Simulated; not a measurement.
## GdSF

Computed with an electronic-structure code (plane waves, PAW, 420 eV cutoff): PBE+U (U_eff = 6 eV on Gd 4f), scalar-relativistic, collinear spin, 6×6×4 k-mesh, Gaussian smearing of 0.05 eV; PAW files: the program's generated set soft_2.

```
Gd S F
1.0
     3.85398    0.00000    0.00000
     0.00000    3.85398    0.00000
     0.00000    0.00000    6.93195
Gd S F
2 2 2
Cartesian
  1.9270 0.0000 1.5977
  0.0000 1.9270 5.3342
  1.9270 0.0000 4.4676
  0.0000 1.9270 2.4644
  0.0000 0.0000 0.0000
  1.9270 1.9270 0.0000
```

The chain of runs began from a cell as deposited in COD, expanded in volume.

Magnetic state: ferromagnetic, site spin moments Gd 6.93; S -0.05 μB.

The run above is the reference. The same cell was run again with other input settings; several of them aren't fit for production, so the rows show the settings' effect and aren't properties of the material.

```tsv
keys changed	outcome	ΔE (meV/atom)	P (GPa)	gap on the mesh (eV)	cell moment (μB)	largest force component (eV/Å)	SCF iterations	rough core-seconds	new warnings
none (reference)	converged	0.0	0.0	1.04	14.00	0.002	–	–	–
scf.occupations.method: "gaussian" → "methfessel_paxton"; scf.occupations.width: 0.05 → 0.1; hamiltonian.xc: "pbe" → "rpbe"	converged	–	3.4	1.13	14.00	0.148	16	60	open shell order in doubt
scf.n_extra_bands: 1; basis.ecutwfc: 420 → "200 eV"	refused	–	–	–	–	–	0	0.16	–
basis.ecutrho_ratio: 4 → 8; scf.occupations.method: "gaussian" → "methfessel_paxton"; scf.occupations.width: 0.05 → 0.1; hamiltonian.hubbard: {"sites": [{"species": "Gd", "l": "f", "u_eff": 6.0}]} → {"sites": [{"species": "Gd", "l": "f", "u_eff": 2.0}], "double_counting": "amf"}	converged	–	-0.4	1.11	14.00	0.024	19	50	–
hamiltonian.xc: "pbe" → "lda"; scf.eigensolver.kind: "davidson"	converged	–	-8.0	0.87	14.00	0.300	14	40	–
hamiltonian.hubbard: {"sites": [{"species": "Gd", "l": "f", "u_eff": 6.0}]} → {"sites": [{"species": "Gd", "l": "f", "u_eff": 4.0}], "double_counting": "fll"}; scf.mixing.algorithm: "broyden"; scf.mixing.beta: 0.7; scf.mixing.ndim: 8	converged	–	-0.1	1.05	14.00	0.004	13	40	–
scf.occupations.width: 0.05 → 0.2	converged	0.0	0.0	1.04	14.00	0.002	14	40	–
```

ΔE is the energy with the smearing extrapolated to zero. It is left out where the change alters the Hamiltonian or the spin treatment. The varied runs start from atomic densities (corrected by the program's trained start where that serves), with the default search for lower states unless a row changes it, while the reference went on from a saved state, so a magnet may end in another state whatever the setting.

- Message for «scf.n_extra_bands: 1; basis.ecutwfc: 420 → "200 eV"»: inconsistent input (scf.n_extra_bands): n_bands = 32 cannot host the net starting moment |Σ_I m_I| = 14.0000 μB: with N_el = 62 the majority spin channel must hold (N_el + |M|)/2 = 38.0000 electrons at no more than one per band — at least 38 bands (32 bands cap the reachable moment at 2·n_bands − N_el = 2.0000 μB); …

Q: What happens with these changes: hamiltonian.xc: "pbe" → "rpbe"?

A: outcome converged, P (GPa) 3.4, gap on the mesh (eV) 1.13, cell moment (μB) 14.00, largest force component (eV/Å) 0.148, SCF iterations 13, rough core-seconds 40.

Around-mean-field double counting counts from each spin's mean occupation, so it hardly shifts a half-filled, fully polarised shell: those rows don't show that a U is idle.

2 further runs (cut off, refused for memory, with changed atoms or starts, or in doubt) are left out.

Of the reference: Scalar-relativistic only: spin–orbit splittings of the heavy atoms' levels are missing. The run wasn't fully tested for a lower electronic state. Site moments are of spin, integrated over atomic spheres.

Hardware used for the timed runs behind this: 4 threads of Arm Neoverse V1. The machines were shared with other jobs. The program was a development build.
